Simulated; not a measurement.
A plane-wave DFT run (scalar-relativistic PAW potentials unless the input names others): input and command.

```yaml
crystal:
  lattice:
    - [3.228897477, 0.0, 0.0]
    - [-1.6144487385, 2.7963072413, 0.0]
    - [0.0, 0.0, 3.1985255599]
  atoms:
    - { symbol: Ti, position: [0.6666666667, 0.3333333333, 0.0] }
    - { symbol: S, position: [0.0, 0.0, 0.5] }
basis:
  ecutwfc: 420
kpoints:
  mp_grid: { grid: [15, 15, 14] }
hamiltonian:
  xc: pbe
scf:
  occupations: { method: gaussian, width: 0.1 }
  convergence: { dr2_threshold: 1.0e-16 }
  max_iter: 100
output:
  forces: true
  eigenvalues: true
  stress: true
```

```bash
dft run input.yaml --threads 1 --pin off --max-ram 2560MiB --backend cpu --events-out ev --progress --plain --runs-dir out
```

Abridged log:
```
Basis set: ecut = 420 eV, 575 PW (Γ), exchange–correlation on 48×48×48 points (8 copies of the dense FFT grid, shifted against one another)
Bands: 13, of which v1, the nominal top of the filled ones, is band 9 counted from 1 (8 counted from 0)
Symmetry: 12 space group operations
k-points: 216 of 3150 (time reversal used)
SCF iter   1: F=—  HF=-3404.699524 eV  |F-HF|=—  |Δ(HF+E_count)|=         —  Δρ=6.21e-3  dr2=8.83e-3  ethr=1.77e-3  ⟨swp⟩=5.0  Hψ=14951  notcnv=0
SCF iter   2: F=—  HF=-3404.697684 eV  |F-HF|=—  |Δ(HF+E_count)|=   1.84e-3  Δρ=3.59e-3  dr2=3.03e-3  ethr=4.91e-5  ⟨swp⟩=1.0  Hψ=4546  notcnv=0
SCF iter   3: F=—  HF=-3404.697838 eV  |F-HF|=—  |Δ(HF+E_count)|=   1.53e-4  Δρ=3.57e-4  dr2=3.68e-5  ethr=1.68e-5  ⟨swp⟩=3.0  Hψ=4536  notcnv=0
SCF iter   4: F=—  HF=-3404.697846 eV  |F-HF|=—  |Δ(HF+E_count)|=   8.42e-6  Δρ=6.30e-5  dr2=8.71e-7  ethr=2.04e-7  ⟨swp⟩=2.1  Hψ=3712  notcnv=0
SCF iter   5: F=—  HF=-3404.697846 eV  |F-HF|=—  |Δ(HF+E_count)|=   6.77e-9  Δρ=1.96e-5  dr2=8.33e-8  ethr=4.84e-9  ⟨swp⟩=2.0  Hψ=4760  notcnv=0
SCF iter   6: F=—  HF=-3404.697846 eV  |F-HF|=—  |Δ(HF+E_count)|=   2.47e-8  Δρ=2.26e-6  dr2=6.88e-10  ethr=4.63e-10  ⟨swp⟩=3.0  Hψ=4814  notcnv=0
SCF iter   7: F=—  HF=-3404.697846 eV  |F-HF|=—  |Δ(HF+E_count)|=  5.41e-10  Δρ=3.23e-7  dr2=2.35e-11  ethr=3.82e-12  ⟨swp⟩=2.9  Hψ=4732  notcnv=0
SCF iter   8: F=—  HF=-3404.697846 eV  |F-HF|=—  |Δ(HF+E_count)|=  1.82e-12  Δρ=5.47e-8  dr2=5.10e-13  ethr=1.30e-13 (applied; sched 1.00e-12)  ⟨swp⟩=2.0  Hψ=3902  notcnv=0
SCF iter   9: F=—  HF=-3404.697846 eV  |F-HF|=—  |Δ(HF+E_count)|=  9.09e-13  Δρ=7.42e-9  dr2=9.15e-15  ethr=2.83e-15 (applied; sched 1.00e-12)  ⟨swp⟩=2.1  Hψ=3947  notcnv=0
SCF iter  10: F=—  HF=-3404.697846 eV  |F-HF|=—  |Δ(HF+E_count)|=  9.09e-13  Δρ=1.17e-9  dr2=1.93e-16  ethr=5.08e-17 (applied; sched 1.00e-12)  ⟨swp⟩=2.0  Hψ=3917  notcnv=0
SCF iter  11: F=-3404.697846 eV  HF=-3404.697846 eV  |F-HF|=0.00e0  |Δ(HF+E_count)|=    0.00e0  Δρ=1.20e-10  dr2=1.83e-18  ethr=1.00e-12  ⟨swp⟩=2.0  Hψ=5618  notcnv=0
SCF 1 converged in 11 iterations: F = -3404.697846 eV  dr2 = 1.83e-18
SCF converged after 11 iterations
Free energy (F): -3404.697846 eV
Harris-Foulkes:  -3404.697846 eV  (|F-HF|=0.00e0)
Internal energy: -3404.696421 eV  (E = F + TS)
E sigma→0 (E₀):  -3404.697134 eV
Entropy (-TS):   -0.001425 eV (-0.713 meV/atom)
Fermi energy:    14.050755 eV
--- Forces (eV/Å), atoms counted from 1 ---
  atom   1  Ti     0.00000000     0.00000000     0.00000000
  atom   2  S      0.00000000     0.00000000     0.00000000
--- Stress (GPa, compression-positive) ---
        4.504897       0.000000       0.000000
        0.000000       4.504897       0.000000
        0.000000       0.000000       4.499625
  P = ⅓ Tr σ = 4.5031 GPa (45.031 kbar)
```

One setting here is needlessly strict: a threshold far tighter than needed (scf.convergence.dr2_threshold: not typed → 1e-16). It leaves the result as it was and can only cost iterations: the run converged in 11 SCF iterations with an energy at zero smearing within 0.01 meV/atom of the reference's, pressure 4.50 GPa, largest force 0.000 eV/Å, no gap on the mesh. A reference run on usual settings, whose relaxation ended at this geometry, converged, and the end of its own relaxation has pressure 4.50 GPa, largest force 0.000 eV/Å, no gap on the mesh (its cell was held, or driven to that pressure on purpose).

Time: 9.9 s on 1 thread of Arm Neoverse V1 (shared host), peak memory 0.37 GiB.